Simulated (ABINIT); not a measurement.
# Cu3N (Pm-3m) in ABINIT: a series of runs, part 2 of 2

ABINIT 10.8.3 (patched build). The steps go on from the part before.

## Step 3: Band structure, SOGGA

Contents of run.abi:

```
# Datasets: ground state, then fixed potential
ndtset 2

# Pseudopotentials
pp_dirpath "./"
pseudos "Cu.GGA_PBE-JTH.xml, N.GGA_PBE-JTH.xml"

# Structure
acell 3*1.0 Angstrom
rprim
     3.8070000000     0.0000000000     0.0000000000
     0.0000000000     3.8070000000     0.0000000000
     0.0000000000     0.0000000000     3.8070000000
ntypat 2
znucl 29 7
natom 4
typat 1 1 1 2
xred
     0.0000000000     0.0000000000     0.5000000000
     0.0000000000     0.5000000000     0.0000000000
     0.5000000000     0.0000000000     0.0000000000
     0.0000000000     0.0000000000     0.0000000000

# Plane-wave basis
ecut 26.0
pawecutdg 48.0

# Exchange and correlation
ixc -150130

# Bands and occupations
occopt 3
tsmear 0.05 eV

# SCF cycle
nstep 100

# Output
iomode 3
prtwf 0
prteig 0
prtebands 0
enunit 1
prtden1 1
prtvha1 1
prtvclmb1 1
prtpot1 1

# Dataset 1
kptopt1 1
ngkpt1 7 7 7
nshiftk1 1
shiftk1 0.0 0.0 0.0
nband1 38
tolvrs1 1.0e-9

# Dataset 2: bands along G-X-M-G-R-X
iscf2 -2
getden2 1
nband2 44
nbdbuf2 4
tolwfr2 1.0e-11
kptopt2 -5
ndivsm2 5
prteig2 1
prtvol2 -3
kptbounds2
     0.0000000000     0.0000000000     0.0000000000
     0.0000000000     0.5000000000     0.0000000000
     0.5000000000     0.5000000000     0.0000000000
     0.0000000000     0.0000000000     0.0000000000
     0.5000000000     0.5000000000     0.5000000000
     0.0000000000     0.5000000000     0.0000000000
```

Potentials or basis: JTH PAW PBE v2.0.

Started as:

```console
> abinit run.abi > log 2>&1
```

Results (log left out):

| Item | Value |
| --- | --- |
| Free energy | -16413.7989 eV |
| Pressure | -5.2 GPa |
| Band gap along the path | 0.05 eV, indirect (least direct gap 0.64 eV) |
| Valence electrons inside the program's atomic spheres | Cu 17.38; N 2.48 |

Levels at the corners of the path, in eV from the valence-band top:
| point | band 28 | band 29 | band 30 | band 31 | band 32 | band 33 | band 34 | band 35 |
| --- | --- | --- | --- | --- | --- | --- | --- | --- |
| Γ | -1.82 | -1.82 | -1.82 | -1.77 | 0.97 | 5.24 | 5.24 | 6.50 |
| X | -2.17 | -1.82 | -1.43 | -1.43 | 1.52 | 3.25 | 6.75 | 7.09 |
| M | -2.12 | -1.08 | -1.08 | -0.71 | 0.05 | 3.51 | 4.77 | 4.77 |
| Γ | -1.82 | -1.82 | -1.82 | -1.77 | 0.97 | 5.24 | 5.24 | 6.50 |
| R | -1.86 | 0.00 | 0.00 | 0.00 | 0.64 | 0.64 | 0.64 | 5.92 |
| X | -2.17 | -1.82 | -1.43 | -1.43 | 1.52 | 3.25 | 6.75 | 7.09 |

Caveat: the PAW data sets were made with another functional, which shifts forces and pressure a little.

## Step 4: Band structure, BLYP

Changes to run.abi since step 3:

```diff
@@ -8,7 +8,7 @@
 # Structure
-acell 3*1.0 Angstrom
+acell 3.807 3.807 3.807 Angstrom
 rprim
-     3.8070000000     0.0000000000     0.0000000000
-     0.0000000000     3.8070000000     0.0000000000
-     0.0000000000     0.0000000000     3.8070000000
+     1.0000000000     0.0000000000     0.0000000000
+     0.0000000000     1.0000000000     0.0000000000
+     0.0000000000     0.0000000000     1.0000000000
 ntypat 2
@@ -17,7 +17,7 @@
 typat 1 1 1 2
-xred
-     0.0000000000     0.0000000000     0.5000000000
-     0.0000000000     0.5000000000     0.0000000000
-     0.5000000000     0.0000000000     0.0000000000
-     0.0000000000     0.0000000000     0.0000000000
+xcart
+     0.0000000000     0.0000000000     1.9035000000
+     0.0000000000     1.9035000000     0.0000000000
+     1.9035000000     0.0000000000     0.0000000000
+     0.0000000000     0.0000000000     0.0000000000 Angstrom
 
@@ -28,3 +28,3 @@
 # Exchange and correlation
-ixc -150130
+ixc -106131
 
@@ -44,5 +44,2 @@
 prtden1 1
-prtvha1 1
-prtvclmb1 1
-prtpot1 1
 
@@ -63,3 +60,3 @@
 kptopt2 -5
-ndivsm2 5
+ndivsm2 6
 prteig2 1
```

Started as:

```console
> abinit run.abi > log 2>&1
```

It converged, with:

- Free energy: -16431.2962 eV
- Pressure: 8.5 GPa
- Band gap along the path: 0.39 eV, indirect (least direct gap 0.97 eV)
- Valence electrons inside the program's atomic spheres: Cu 17.42; N 2.54

Levels at the corners of the path, in eV from the valence-band top:
| point | band 27 | band 28 | band 29 | band 30 | band 31 | band 32 | band 33 | band 34 | band 35 | band 36 |
| --- | --- | --- | --- | --- | --- | --- | --- | --- | --- | --- |
| Γ | -2.36 | -1.82 | -1.82 | -1.82 | -1.78 | 1.14 | 5.29 | 5.29 | 6.72 | 6.72 |
| X | -2.34 | -2.17 | -1.82 | -1.39 | -1.39 | 1.67 | 3.52 | 6.66 | 7.36 | 7.36 |
| M | -2.38 | -2.14 | -1.06 | -1.06 | -0.66 | 0.39 | 3.57 | 4.95 | 4.95 | 8.31 |
| Γ | -2.36 | -1.82 | -1.82 | -1.82 | -1.78 | 1.14 | 5.29 | 5.29 | 6.72 | 6.72 |
| R | -1.86 | -1.86 | 0.00 | 0.00 | 0.00 | 0.97 | 0.97 | 0.97 | 6.64 | 7.99 |
| X | -2.34 | -2.17 | -1.82 | -1.39 | -1.39 | 1.67 | 3.52 | 6.66 | 7.36 | 7.36 |

Caveat: the PAW data sets were made with another functional, which shifts forces and pressure a little.

## Step 5: Band structure, PBEsol

Changes to run.abi since step 4:

```diff
@@ -28,3 +28,3 @@
 # Exchange and correlation
-ixc -106131
+ixc -116133
 
@@ -32,3 +32,3 @@
 occopt 3
-tsmear 0.05 eV
+tsmear 0.00183747
 
@@ -62,3 +62,2 @@
 prteig2 1
-prtvol2 -3
 kptbounds2
```

Started as:

```console
> abinit run.abi > log 2>&1
```

The run converged. Its results:

- Free energy: -16422.1681 eV
- Pressure: -3.7 GPa
- Band gap along the path: 0.12 eV, indirect (least direct gap 0.71 eV)
- Valence electrons inside the program's atomic spheres: Cu 17.39; N 2.49

Levels at the corners of the path, in eV from the valence-band top:
```
point  band 27  band 28  band 29  band 30  band 31  band 32  band 33  band 34  band 35  band 36
    Γ    -2.35    -1.82    -1.82    -1.82    -1.77     1.00     5.25     5.25     6.55     6.55
    X    -2.34    -2.18    -1.82    -1.42    -1.42     1.55     3.31     6.72     7.15     7.15
    M    -2.42    -2.13    -1.07    -1.07    -0.70     0.12     3.52     4.81     4.81     8.13
    Γ    -2.35    -1.82    -1.82    -1.82    -1.77     1.00     5.25     5.25     6.55     6.55
    R    -1.86    -1.86     0.00     0.00     0.00     0.71     0.71     0.71     6.07     8.01
    X    -2.34    -2.18    -1.82    -1.42    -1.42     1.55     3.31     6.72     7.15     7.15
```

Caveat: the PAW data sets were made with another functional, which shifts forces and pressure a little.

## Step 6: Band structure, LDA

Contents of run.abi:

```
ndtset 2

pp_dirpath "./"
pseudos "Cu.hgh, N.hgh"

acell 3.807 3.807 3.807 Angstrom
rprim
     1.0000000000     0.0000000000     0.0000000000
     0.0000000000     1.0000000000     0.0000000000
     0.0000000000     0.0000000000     1.0000000000
ntypat 2
znucl 29 7
natom 4
typat 1 1 1 2
xred
     0.0000000000     0.0000000000     0.5000000000
     0.0000000000     0.5000000000     0.0000000000
     0.5000000000     0.0000000000     0.0000000000
     0.0000000000     0.0000000000     0.0000000000

ecut 56.0

ixc 7

occopt 3
tsmear 0.00183747

nstep 100

iomode 3
prtwf 0
prteig 0
prtebands 0
enunit 1
prtden1 1
prtvha1 1
prtvclmb1 1
prtpot1 1
prtelf1 1

kptopt1 1
ngkpt1 7 7 7
nshiftk1 1
shiftk1 0.0 0.0 0.0
nband1 8
tolvrs1 1.0e-10

iscf2 -2
getden2 1
nband2 14
nbdbuf2 4
tolwfr2 1.0e-11
kptopt2 -5
ndivsm2 6
prteig2 1
prtvol2 -3
kptbounds2
     0.0000000000     0.0000000000     0.0000000000
     0.0000000000     0.5000000000     0.0000000000
     0.5000000000     0.5000000000     0.0000000000
     0.0000000000     0.0000000000     0.0000000000
     0.5000000000     0.5000000000     0.5000000000
     0.0000000000     0.5000000000     0.0000000000
```

Potentials or basis: HGH LDA.

Started as:

```console
> abinit run.abi > log 2>&1
```

The run converged. Its results:

```
Free energy                                           : -321.0522 eV
Band gap on the k mesh                                : 1.18 eV, indirect (least direct gap 1.49 eV)
Valence electrons inside the program's atomic spheres : Cu 0.43; N 4.72
```

Levels at the corners of the path, in eV from the valence-band top:
```tsv
point	band 1	band 2	band 3	band 4	band 5	band 6	band 7	band 8
Γ	-12.81	-0.32	-0.32	-0.32	1.16	8.40	8.40	12.23
X	-12.77	-2.97	-0.13	-0.13	4.13	5.92	10.23	10.23
M	-12.67	-2.27	-2.27	0.00	3.24	7.75	7.75	8.88
Γ	-12.81	-0.32	-0.32	-0.32	1.16	8.40	8.40	12.23
R	-12.52	-1.74	-1.74	-1.74	4.87	4.87	4.87	8.37
X	-12.77	-2.97	-0.13	-0.13	4.13	5.92	10.23	10.23
```

Caveat: the cutoff is too short for stress, so the log's stress isn't used; an odd mesh through Γ misses points on the zone boundary, where band edges often lie; HGH potentials are hard and often keep d shells in the core, so these values are rough.

## Step 7: Band structure, HCTH407

Changes to run.abi since step 6:

```diff
@@ -3,9 +3,9 @@
 pp_dirpath "./"
-pseudos "Cu.hgh, N.hgh"
+pseudos "Cu.GGA_PBE-JTH.xml, N.GGA_PBE-JTH.xml"
 
-acell 3.807 3.807 3.807 Angstrom
+acell 3*1.0
 rprim
-     1.0000000000     0.0000000000     0.0000000000
-     0.0000000000     1.0000000000     0.0000000000
-     0.0000000000     0.0000000000     1.0000000000
+     7.1941873565     0.0000000000     0.0000000000
+     0.0000000000     7.1941873565     0.0000000000
+     0.0000000000     0.0000000000     7.1941873565
 ntypat 2
@@ -20,8 +20,9 @@
 
-ecut 56.0
+ecut 26.0
+pawecutdg 48.0
 
-ixc 7
+ixc 27
 
 occopt 3
-tsmear 0.00183747
+tsmear 0.05 eV
 
@@ -33,8 +34,3 @@
 prtebands 0
-enunit 1
 prtden1 1
-prtvha1 1
-prtvclmb1 1
-prtpot1 1
-prtelf1 1
 
@@ -44,4 +40,4 @@
 shiftk1 0.0 0.0 0.0
-nband1 8
-tolvrs1 1.0e-10
+nband1 38
+tolvrs1 1.0e-9
 
@@ -49,3 +45,3 @@
 getden2 1
-nband2 14
+nband2 44
 nbdbuf2 4
```

Potentials or basis: JTH PAW PBE v2.0.

Started as:

```console
> abinit run.abi > log 2>&1
```

The run converged. Its results:

```yaml
Free_energy: -16491.4942 eV
Pressure: 4.7 GPa
Band_gap_along_the_path: 0.46 eV, indirect (least direct gap 1.08 eV)
Valence_electrons_inside_the_program's_atomic_spheres: Cu 17.46; N 2.52
```

Levels at the corners of the path, in eV from the valence-band top:
```tsv
point	band 28	band 29	band 30	band 31	band 32	band 33	band 34	band 35
Γ	-1.91	-1.88	-1.88	-1.88	1.05	5.52	5.52	6.90
X	-2.28	-1.88	-1.42	-1.42	1.71	3.55	7.06	7.46
M	-2.25	-1.08	-1.08	-0.69	0.46	3.82	5.00	5.00
Γ	-1.91	-1.88	-1.88	-1.88	1.05	5.52	5.52	6.90
R	-1.95	0.00	0.00	0.00	1.08	1.08	1.08	6.73
X	-2.28	-1.88	-1.42	-1.42	1.71	3.55	7.06	7.46
```

Caveat: the PAW data sets were made with another functional, which shifts forces and pressure a little.

## Step 8: Overview

```csv
level,pressure (GPa)
WC,-3.2
SOGGA,-5.2
BLYP,8.5
PBEsol,-3.7
HCTH407,4.7
```

Alike in all rows: task band structure; potentials or basis JTH PAW PBE v2.0; no spin polarisation; cell as given; k mesh 7 × 7 × 7; cutoff (eV) 707; smearing fermi-dirac 0.05 eV.

The pressure there spans -5.2 GPa (SOGGA) to 8.5 GPa (BLYP); a positive pressure means that this level wants a larger cell, a negative one a smaller.

Caveats: the PAW data sets were made with another functional, which shifts forces and pressure a little.

Total energies depend on the potentials used, so only differences within one code and one set of settings carry meaning.
